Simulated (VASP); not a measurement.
Crystal: EuMg2Bi2.

```
Bi Eu Mg
1.0
     4.77160    0.00000    0.00000
    -2.38580    4.13233    0.00000
     0.00000    0.00000    7.83650
Bi Eu Mg
2 1 2
Direct
  0.33333 0.66667 0.75008
  0.66667 0.33333 0.24992
  0.00000 0.00000 0.00000
  0.33333 0.66667 0.37240
  0.66667 0.33333 0.62760
```

Base run:

- Program: VASP 6.6.1
- Functional: r2SCAN
- Potentials or basis: VASP PAW PBE potentials, release 64 (Bi_d, Eu, Mg)
- Cutoff: 520 eV
- k mesh: 5 × 5 × 3
- Occupations: tetrahedron
- Spin: collinear spin, ferromagnetic start
- Starting moments: [0.0, 0.0, 7.0, 0.0, 0.0] μB
- Hubbard terms: Eu f U = 5 eV

Its results: band gap on the k mesh 0.82 eV, indirect (least direct gap 0.87 eV); pressure 0.8 GPa; net moment 7.00 μB per cell; site moments Bi -0.03; Eu +6.67; Mg -0.01 μB; largest force 0.054 eV/Å.

Q: The run is repeated on the same cell with these changes: hubbard terms from Eu f U = 5 eV to Eu f U = 6 eV. What comes out?

A: Band gap on the k mesh 0.87 eV, indirect (least direct gap 0.92 eV); pressure 0.8 GPa; net moment 7.00 μB per cell; site moments Bi -0.03; Eu +6.67; Mg -0.01 μB; largest force 0.069 eV/Å.

Caveats: the PAW data sets were made with another functional, which shifts forces and pressure a little; spin-orbit coupling is left out, which as a rule narrows the gap of such compounds by several tenths of an eV; an odd mesh through Γ misses points on the zone boundary, where band edges often lie.

Time and hardware: of two timed runs behind this (inputs of 5 atoms), the shorter needed 7.7 min of wall time and the longer 9.1 min, on one MPI rank of AMD EPYC 9R45 (Zen 5). Launch command: `mpirun -np 1 vasp_std > vasp.out`. The hosts were shared, so the times are rough.
